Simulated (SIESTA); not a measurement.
Input of a SIESTA 5.4.2 run:

File run.py:

```python
from ase import Atoms
from ase.calculators.siesta import Siesta
from ase.units import Ry, GPa

atoms = Atoms(
    ['Cu', 'Ni'],
    cell=[
        [2.4715642062, 0.0, 0.0],
        [-1.2357821031, 2.1404373897, 0.0],
        [0.0, 0.0, 4.0999737],
    ],
    scaled_positions=[
        [0.0, 0.0, 0.5],
        [0.6666666667, 0.3333333333, 0.0],
    ],
    pbc=True,
)

fdf = {
    'SCFMustConverge': False,
    'DM.InitSpin': ['  1   0.600', '  2   1.000'],
    'OccupationFunction': 'FD',
    'ElectronicTemperature': '0.05 eV',
    'MaxSCFIterations': '200',
    'SCF.Mixer.Method': 'Pulay',
    'SCF.Mixer.Weight': '0.1',
    'SCF.Mixer.History': '10',
    'SCF.DM.Tolerance': '5.0e-05',
    'SCF.H.Tolerance': '1.0e-03 eV',
    'WriteForces': 'true',
    'Charge.Mulliken': 'end',
    'BandLinesScale': 'ReciprocalLatticeVectors',
    'BandLines': ['  1    0.000000   0.000000   0.000000  \\Gamma', ' 11    0.500000   0.000000   0.000000  M', '  7    0.333333   0.333333   0.000000  K', ' 13    0.000000   0.000000   0.000000  \\Gamma', '  6    0.000000   0.000000   0.500000  A', ' 11    0.500000   0.000000   0.500000  L', '  7    0.333333   0.333333   0.500000  H', ' 13    0.000000   0.000000   0.500000  A', '  1    0.500000   0.000000   0.500000  L', '  6    0.500000   0.000000   0.000000  M', '  1    0.333333   0.333333   0.000000  K', '  6    0.333333   0.333333   0.500000  H'],
    'PAO.Basis': ['Cu.1 5', 'n=3 0 2', '  2.379 0.000', 'n=4 0 2', '  7.181 0.000', 'n=3 1 2', '  2.662 0.000', 'n=4 1 1', '  7.181', 'n=3 2 2', '  4.908 0.000', 'Ni.2 5', 'n=3 0 2', '  2.442 0.000', 'n=4 0 2', '  7.025 0.000', 'n=3 1 2', '  2.721 0.000', 'n=4 1 1', '  7.025', 'n=3 2 2', '  4.458 0.000'],
}
calc = Siesta(
    label="CuNi",
    command="siesta < PREFIX.fdf > PREFIX.out",
    pseudo_path="pseudos",
    pseudo_qualifier="",
    xc=('LDA', 'PW92'),
    basis_set="DZP",
    mesh_cutoff=800 * Ry,
    energy_shift=0.003 * Ry,
    kpts=[8, 8, 5],
    spin="collinear",
    fdf_arguments=fdf,
)
atoms.calc = calc

print(f"energy = {atoms.get_potential_energy():.6f} eV")
free = atoms.get_potential_energy(force_consistent=True)
print(f"free energy = {free:.6f} eV")
print("forces (eV/A):")
print(atoms.get_forces(apply_constraint=False).round(6))
print("stress (GPa, Voigt order, tension positive):", (atoms.get_stress() / GPa).round(4))
```

Potentials or basis: PseudoDojo 0.4 standard (LDA files), DZP (energy shift 0.003 Ry; two zetas on semicore shells).

The run is started by

```sh
$ python run.py
```

(1) Estimate the pressure.

(2) Predict the site moments.

(3) Predict the net moment.

(4) What does it give for the band gap on the k mesh?

Results:

(1) -8.3 GPa.

(2) Cu -0.02; Ni +0.36 μB.

(3) 0.34 μB per cell.

(4) none (metal or under the smearing width).

Caveat: the k mesh is coarse (spacing up to 0.37 Å⁻¹), so the values aren't converged; short orbitals over semicore shells can move pressures by several GPa; the basis of atomic orbitals isn't converged, which shifts pressures, moduli and gaps.

The LDA band structure behind this (2 atoms in its input) took 61 s (wall time) on one thread of Intel Xeon 6975P-C (Granite Rapids). The host was shared with other jobs.
